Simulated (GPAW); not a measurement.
# Ir (Fm-3m) in GPAW: further runs, part 2 of 2

GPAW 26.7.0. Earlier steps stand in the parts before.

### 3 Relaxation of cell and atoms, BLYP+D3(BJ)

Contents of run.py:

```python
from ase.calculators.mixing import SumCalculator
from ase.filters import FrechetCellFilter
from ase.io import read, write
from ase.optimize import FIRE
from dftd3.ase import DFTD3
from gpaw import GPAW, PW, setup_paths

setup_paths.insert(0, '.')

atoms = read('POSCAR')

calc = GPAW(mode=PW(600),
            xc='BLYP',
            kpts={'size': (12, 12, 12), 'gamma': True},
            occupations={'name': 'fermi-dirac', 'width': 0.05},
            nbands=16,
            convergence={'density': 1e-05, 'forces': 0.0001},
            eigensolver='davidson',
            maxiter=150,
            txt='gpaw.txt')
atoms.calc = SumCalculator([calc, DFTD3(method='blyp', damping='d3bj')])
opt = FIRE(FrechetCellFilter(atoms), trajectory='relax.traj', logfile='-')
done = opt.run(fmax=0.02, steps=40)
calc.write('gs.gpw')
write('result.traj', atoms)
print('Converged:', done)
print('Cell:', atoms.cell.cellpar().round(4))
print('Volume:', round(atoms.get_volume(), 4))
print(atoms.get_scaled_positions().round(5))
```

Contents of POSCAR:

```
Ir
1.0
    0.0000000000      1.9156000000      1.9156000000
    1.9156000000      0.0000000000      1.9156000000
    1.9156000000      1.9156000000      0.0000000000
Ir
1
Direct
    0.0000000000      0.0000000000      0.0000000000
```

Potentials or basis: PAW data sets generated in the run's folder for this functional, pw.

The run is started by

```
gpaw-setup -f BLYP Ir
OMP_NUM_THREADS=1 python run.py
```

gpaw.txt:

```text
__  _  _
 | _ |_)|_||  |
 |__||  | ||/\| - 26.7.0

Input parameters:
  mode=PW(ecut=600.0),
  convergence={'density': 1e-05, 'forces': 0.0001},
  eigensolver=Davidson(niter=2),
  kpts=MonkhorstPack(size=(12, 12, 12), gamma=True),
  maxiter=150,
  nbands=16,
  occupations=Occupations(name='fermi-dirac', width=0.05),
  xc=XC(name='BLYP')

Diagonalizing LCAO Hamiltonian
Converting LCAO to pw mode

       Ir

Atoms  # Å, Bohr magnetons
|   | symbol |        x |        y |        z |    initial magnetic moments |
|---|--------|----------|----------|----------|-----------------------------|
| 0 |     Ir | 0.000000 | 0.000000 | 0.000000 | ( 0.0000,  0.0000,  0.0000) |

Unit cell  # Å
| periodic |        x |        y |        z |  lengths |    angles |
|----------|----------|----------|----------|----------|-----------|
|      yes | 0.000000 | 1.915600 | 1.915600 | 2.709068 | 60.000000 |
|      yes | 1.915600 | 0.000000 | 1.915600 | 2.709068 | 60.000000 |
|      yes | 1.915600 | 1.915600 | 0.000000 | 2.709068 | 60.000000 |

Number of symmetries: 48
Symmetry operations  # r_c * U_cc + t_c -> r_c
|    | kind |            matrix            |
|----|------|------------------------------|
|  0 |  σ   |  1, 0, 0,  1, 0,-1,  1,-1, 0 |
|  1 |  C2  |  1, 0, 0,  1,-1, 0,  1, 0,-1 |
|  2 |  E   |  1, 0, 0,  0, 1, 0,  0, 0, 1 |
|  3 |  σ   |  1, 0, 0,  0, 0, 1,  0, 1, 0 |
|  4 |  C4  |  1, 0,-1,  1, 0, 0,  1,-1, 0 |
|  5 |  S6  |  1, 0,-1,  1,-1, 0,  1, 0, 0 |
|  6 |  σ   |  1, 0,-1,  0, 1,-1,  0, 0,-1 |
|  7 |  C3  |  1, 0,-1,  0, 0,-1,  0, 1,-1 |
|  8 |  S6  |  1,-1, 0,  1, 0, 0,  1, 0,-1 |
|  9 |  C4  |  1,-1, 0,  1, 0,-1,  1, 0, 0 |
| 10 |  C3  |  1,-1, 0,  0,-1, 1,  0,-1, 0 |
| 11 |  σ   |  1,-1, 0,  0,-1, 0,  0,-1, 1 |
| 12 |  σ   |  0, 1, 0,  1, 0, 0,  0, 0, 1 |
| 13 |  C4  |  0, 1, 0,  0, 1,-1, -1, 1, 0 |
| 14 |  C3  |  0, 1, 0,  0, 0, 1,  1, 0, 0 |
| 15 |  S6  |  0, 1, 0, -1, 1, 0,  0, 1,-1 |
| 16 |  C2  |  0, 1,-1,  1, 0,-1,  0, 0,-1 |
[... 17 lines left out ...]
| 34 |  S4  |  0,-1, 0,  0,-1, 1,  1,-1, 0 |
| 35 |  C2  |  0,-1, 0, -1, 0, 0,  0, 0,-1 |
| 36 |  C2  | -1, 1, 0,  0, 1, 0,  0, 1,-1 |
| 37 |  S6  | -1, 1, 0,  0, 1,-1,  0, 1, 0 |
| 38 |  S4  | -1, 1, 0, -1, 0, 1, -1, 0, 0 |
| 39 |  C3  | -1, 1, 0, -1, 0, 0, -1, 0, 1 |
| 40 |  S6  | -1, 0, 1,  0, 0, 1,  0,-1, 1 |
| 41 |  C2  | -1, 0, 1,  0,-1, 1,  0, 0, 1 |
| 42 |  C3  | -1, 0, 1, -1, 1, 0, -1, 0, 0 |
| 43 |  S4  | -1, 0, 1, -1, 0, 0, -1, 1, 0 |
| 44 |  C2  | -1, 0, 0,  0, 0,-1,  0,-1, 0 |
| 45 |  i   | -1, 0, 0,  0,-1, 0,  0, 0,-1 |
| 46 |  σ   | -1, 0, 0, -1, 1, 0, -1, 0, 1 |
| 47 |  C2  | -1, 0, 0, -1, 0, 1, -1, 1, 0 |

BZ-sampling:
  Number of BZ points: 1728
  Number of IBZ points: 72

  Monkhorst-Pack size: [12, 12, 12]
  Monkhorst-Pack shift: [0.041666666666666664, 0.041666666666666664, 0.041666666666666664]

K-points  # in reciprocal-cell coordinates
|     |                                coordinates |     weight |
|-----|--------------------------------------------|------------|
|   0 | ( -0.00000000,  -0.00000000,  -0.00000000) | 0.00057870 |
|   1 | (  0.08333333,   0.08333333,  -0.00000000) | 0.00347222 |
|   2 | (  0.08333333,   0.08333333,   0.08333333) | 0.00462963 |
|   3 | (  0.16666667,   0.08333333,   0.08333333) | 0.00694444 |
|   4 | (  0.16666667,   0.16666667,  -0.00000000) | 0.00347222 |
|   5 | (  0.16666667,   0.16666667,   0.08333333) | 0.01388889 |
|   6 | (  0.16666667,   0.16666667,   0.16666667) | 0.00462963 |
|   7 | (  0.25000000,   0.16666667,   0.08333333) | 0.01388889 |
|   8 | (  0.25000000,   0.16666667,   0.16666667) | 0.01388889 |
|   9 | (  0.25000000,   0.25000000,  -0.00000000) | 0.00347222 |
| ... |                                            |            |
|  71 | (  0.50000000,   0.50000000,   0.50000000) | 0.00231481 |

Plane wave coefficients: 495
Cutoff: 600.0 eV

Spin-components: 1 (collinear spins)
Bands:           16
Projectors:      6
Spin-degeneracy: 2
Datatype:        complex128

Parallelization:
  kpt:    1
  domain: 1
  band:   1

Density:
  Valence electrons: 15.0
  Components: 1
[... 197 lines left out ...]
| 40 |  S6  | -1, 0, 1,  0, 0, 1,  0,-1, 1 |
| 41 |  C2  | -1, 0, 1,  0,-1, 1,  0, 0, 1 |
| 42 |  C3  | -1, 0, 1, -1, 1, 0, -1, 0, 0 |
| 43 |  S4  | -1, 0, 1, -1, 0, 0, -1, 1, 0 |
| 44 |  C2  | -1, 0, 0,  0, 0,-1,  0,-1, 0 |
| 45 |  i   | -1, 0, 0,  0,-1, 0,  0, 0,-1 |
| 46 |  σ   | -1, 0, 0, -1, 1, 0, -1, 0, 1 |
| 47 |  C2  | -1, 0, 0, -1, 0, 1, -1, 1, 0 |

BZ-sampling:
  Number of BZ points: 1728
  Number of IBZ points: 72

  Monkhorst-Pack size: [12, 12, 12]
  Monkhorst-Pack shift: [0.041666666666666664, 0.041666666666666664, 0.041666666666666664]

K-points  # in reciprocal-cell coordinates
|     |                                coordinates |     weight |
|-----|--------------------------------------------|------------|
|   0 | ( -0.00000000,  -0.00000000,  -0.00000000) | 0.00057870 |
|   1 | (  0.08333333,   0.08333333,  -0.00000000) | 0.00347222 |
|   2 | (  0.08333333,   0.08333333,   0.08333333) | 0.00462963 |
|   3 | (  0.16666667,   0.08333333,   0.08333333) | 0.00694444 |
|   4 | (  0.16666667,   0.16666667,  -0.00000000) | 0.00347222 |
|   5 | (  0.16666667,   0.16666667,   0.08333333) | 0.01388889 |
|   6 | (  0.16666667,   0.16666667,   0.16666667) | 0.00462963 |
|   7 | (  0.25000000,   0.16666667,   0.08333333) | 0.01388889 |
|   8 | (  0.25000000,   0.16666667,   0.16666667) | 0.01388889 |
|   9 | (  0.25000000,   0.25000000,  -0.00000000) | 0.00347222 |
| ... |                                            |            |
|  71 | (  0.50000000,   0.50000000,   0.50000000) | 0.00231481 |

Plane wave coefficients: 531
Cutoff: 600.0 eV

Spin-components: 1 (collinear spins)
Bands:           16
Projectors:      6
Spin-degeneracy: 2
Datatype:        complex128

Parallelization:
  kpt:    1
  domain: 1
  band:   1

Density:
  Valence electrons: 15.0
  Components: 1
  Grid points: [16 16 16]
  Charge: 0.0  # |e|

Potential:
  Grid points: [16 16 16]

species:
  Ir:
    name:    Iridium
    Z:       77.0
    valence: 15
    core:    62
    charge:  0.0  # [|e|]
    compensation charges:
      type: gauss
      rc: 0.40  # [Å]
      lmax: 2
    cutoffs:
      filter: 2.40  # [Å]
      core: 2.36  # [Å]
    projectors
    | kind |    occ | energy [eV] | rcut [Å] |
    |------|--------|-------------|----------|
    |   6s |  2.000 |      -6.235 |    1.296 |
    |   5p |  6.000 |     -54.593 |    1.328 |
    |   6p |  0.000 |      -1.217 |    1.328 |
    |   5d |  7.000 |      -7.017 |    1.286 |
    |    s |        |      20.976 |    1.296 |
    |    d |        |      20.194 |    1.286 |

    Using partial waves for Ir as LCAO basis

Reference energy: -484511.723961  # eV

eigensolver:
  Davidson
  Converge bands: occupied
  niter=2

density mixing:
  MSR1-Mixer
  Pratt-step length: 0.05
  Maximum mixing coefficient: 0.75
  Old densities: 10
  SVD Regularization: 0.005
  Good broyden scale: 1.0
  Trust region scale: 1.0
  Backstep threshold: 4.0
  History deletion threshold: 6.0
  Fourier metric: weight=20.0, sigma=0.015

occupation numbers:
  Fermi-Dirac:
    width: 0.0500  # eV

poisson solver:
  ecut: 4800.0  # eV

xc functional:
  name: BLYP with 2 nearest neighbor stencil

convergence criteria:
- Maximum integral of absolute [dens]ity change: 1e-05 electrons / valence electron
- Maximum change in the atomic [forces] across last 2 cycles: 0.0001 eV/Ang OR
Maximum error relative to the maximum force is below inf
- Maximum [total energy] change in last 3 cyles: 0.0005 eV / valence electron
- Maximum integral of absolute [eigenst]ate change: 4e-08 eV^2 / valence electron
maximum number of iterations: 150

SCF iterations
|iter     | |      energy | eigst |  dens |force |
|---------|-|-------------|-------|-------|------|
|iter:   1| |   -7.890800 |       |       |      |
|iter:   2| |   -7.889385 | -4.74 | -2.07 |      |
|iter:   3| |   -7.884056c| -3.81 | -2.11 |      |
|iter:   4| |   -7.884263c| -4.88 | -3.01 |      |
|iter:   5| |   -7.884413c| -4.59 | -3.24 |      |
|iter:   6| |   -7.884413c| -5.93 | -4.44 |      |
|iter:   7| |   -7.884413c| -6.81 | -4.62 |      |
|iter:   8| |   -7.884413c| -7.99c| -5.46c|      |
|iter:   9| |   -7.884413c| -8.94c| -6.09c|-23.53c|

Converged in 9 steps
Energy contributions relative to reference atoms: (reference = -484511.723961)

Energy contributions:
  Kinetic:          14.614896
  Coulomb:         -13.303081
  Zero:             -0.241889
  External:          0.000000
  Xc:               -8.951959
  Entropy:          -0.004760
  Spinorbit:         0.000000
  ----------------------------
  Free energy:      -7.886793
  Extrapolated:     -7.884413

dipole moment: (-13.960211, -13.960211, -13.960211)  # |e|*Ang

Fermi level: 15.285
Eigenvalues  # (at kpt = [-0.000, -0.000, -0.000])
| band index |      eig [eV] | occ [0-2] |
|------------|---------------|-----------|
|          0 |       -34.113 |     2.000 |
|          1 |       -34.113 |     2.000 |
|          2 |       -34.113 |     2.000 |
|          3 |         4.484 |     2.000 |
|          4 |        11.438 |     2.000 |
|          5 |        11.438 |     2.000 |
[... 8 lines left out ...]
|         14 |        49.133 |     0.000 |
|         15 |        49.133 |     0.000 |

No gap
No difference between direct/indirect transitions

Stress tensor  # eV/Ang^3
|         x |         y |         z |
|-----------|-----------|-----------|
| -0.127366 | -0.000000 | -0.000000 |
| -0.000000 | -0.127366 |  0.000000 |
| -0.000000 |  0.000000 | -0.127366 |

Forces  # eV/Ang
|        x |        y |        z |
|----------|----------|----------|
| -0.00000 | -0.00000 | -0.00000 |  # Ir   0

# Writing to gs.gpw (mode='')
```

Results:

```
Free energy                            : -9.5983 eV
Relaxed volume                         : 14.26 Å³/atom
Relaxed cell                           : a = 2.722 Å, b = 2.722 Å, c = 2.722 Å, α = 60.00°, β = 60.00°, γ = 60.00°
Space group after relaxing (to 0.05 Å) : Fm-3m (No. 225)
Energy gained by relaxing              : 3.5 meV/atom
Ionic steps                            : 2
Pressure after relaxing                : 0.2 GPa
Band gap on the k mesh                 : none (metal or under the smearing width)
Dispersion energy per atom             : -1.712 eV
```

The path:
| step | energy change (eV) | largest force (eV/Å) | pressure (GPa) | volume (Å³) |
| --- | --- | --- | --- | --- |
| 1 | 0.0000 | 0.0000 | 5.28 | 14.06 |
| 2 | -0.0035 | 0.0000 | 0.18 | 14.26 |

Final structure:
```
CELL_PARAMETERS angstrom
0.00000 1.92449 1.92449
1.92449 0.00000 1.92449
1.92449 1.92449 0.00000
ATOMIC_POSITIONS crystal
Ir 0.00000 0.00000 0.00000
```

Levels at points of the mesh, in eV from the Fermi level:
```csv
k point,band 4,band 5,band 6,band 7,band 8,band 9,band 10,band 11
"(0.00, 0.00, 0.00)",-10.80,-3.85,-3.85,-3.85,-1.23,-1.23,14.28,19.75
"(0.50, 0.50, 0.00)",-7.70,-7.18,0.81,1.43,1.43,1.93,10.44,11.69
"(0.50, 0.50, 0.50)",-7.90,-3.95,-3.95,-0.45,0.85,0.85,7.22,13.90
```

Caveat: the real-space grid changes only in steps as the cell moves; pairwise dispersion overbinds metals, which lowers pressure and volume. Spin-orbit coupling is left out, which matters for the levels of Ir.

### 4 Relaxation of cell and atoms, BLYP+D4

Changes to run.py since step 3:

```diff
@@ -3,4 +3,4 @@
 from ase.io import read, write
-from ase.optimize import FIRE
-from dftd3.ase import DFTD3
+from ase.optimize import LBFGS
+from dftd4.ase import DFTD4
 from gpaw import GPAW, PW, setup_paths
@@ -20,5 +20,5 @@
             txt='gpaw.txt')
-atoms.calc = SumCalculator([calc, DFTD3(method='blyp', damping='d3bj')])
-opt = FIRE(FrechetCellFilter(atoms), trajectory='relax.traj', logfile='-')
-done = opt.run(fmax=0.02, steps=40)
+atoms.calc = SumCalculator([calc, DFTD4(method='blyp')])
+opt = LBFGS(FrechetCellFilter(atoms), trajectory='relax.traj', logfile='-')
+done = opt.run(fmax=0.05, steps=60)
 calc.write('gs.gpw')
```

POSCAR is that of step 3.

The run is started by

```
gpaw-setup -f BLYP Ir
OMP_NUM_THREADS=1 python run.py
```

The run converged. Its results:

* Free energy: -9.6706 eV
* Relaxed volume: 14.29 Å³/atom
* Relaxed cell: a = 2.724 Å, b = 2.724 Å, c = 2.724 Å, α = 60.00°, β = 60.00°, γ = 60.00°
* Space group after relaxing (to 0.05 Å): Fm-3m (No. 225)
* Energy gained by relaxing: 4.4 meV/atom
* Ionic steps: 3
* Pressure after relaxing: -0.1 GPa
* Band gap on the k mesh: none (metal or under the smearing width)
* Dispersion energy per atom: -1.780 eV

Step by step:
| step | energy change (eV) | largest force (eV/Å) | pressure (GPa) | volume (Å³) |
| --- | --- | --- | --- | --- |
| 1 | 0.0000 | 0.0000 | 5.94 | 14.06 |
| 2 | -0.0039 | 0.0000 | -2.16 | 14.38 |
| 3 | -0.0044 | 0.0000 | -0.05 | 14.29 |

Final structure:
```xyz
1
Lattice="0.0000 1.9260 1.9260 1.9260 0.0000 1.9260 1.9260 1.9260 0.0000" Properties=species:S:1:pos:R:3 pbc="T T T"
Ir    0.0000    0.0000    0.0000
```

Levels at points of the mesh, in eV from the Fermi level:
```csv
k point,band 5,band 6,band 7,band 8,band 9,band 10
"(0.00, 0.00, 0.00)",-3.83,-3.83,-3.83,-1.22,-1.22,14.29
"(0.50, 0.50, 0.00)",-7.15,0.81,1.43,1.43,1.93,10.40
"(0.50, 0.50, 0.50)",-3.93,-3.93,-0.44,0.85,0.85,7.20
```

Caveat: the real-space grid changes only in steps as the cell moves; pairwise dispersion overbinds metals, which lowers pressure and volume. Spin-orbit coupling is left out, which matters for the levels of Ir.

### 5 The runs side by side

```tsv
level	potentials or basis	optimizer	fmax	max steps	eigensolver	gap on the mesh (eV)	pressure (GPa)	relaxed volume (Å³/atom)
revPBE+D4	the program's PAW data sets (release 1.2.1) made for this functional, pw	BFGS	0.01 eV/Å	40	-	none	0.0	13.95
BLYP+D3(BJ)	PAW data sets generated in the run's folder for this functional, pw	FIRE	0.02 eV/Å	40	davidson	none	0.2	14.26
BLYP+D4	PAW data sets generated in the run's folder for this functional, pw	LBFGS	0.05 eV/Å	60	davidson	none	-0.1	14.29
```

Alike in all rows: task relaxation of cell and atoms; no spin polarisation; cell relaxed; k mesh 12 × 12 × 12; cutoff (eV) 600; smearing fermi-dirac 0.05 eV.

Caveats: the real-space grid changes only in steps as the cell moves; pairwise dispersion overbinds metals, which lowers pressure and volume.

Absolute energies hang on the potentials; compare differences alone.
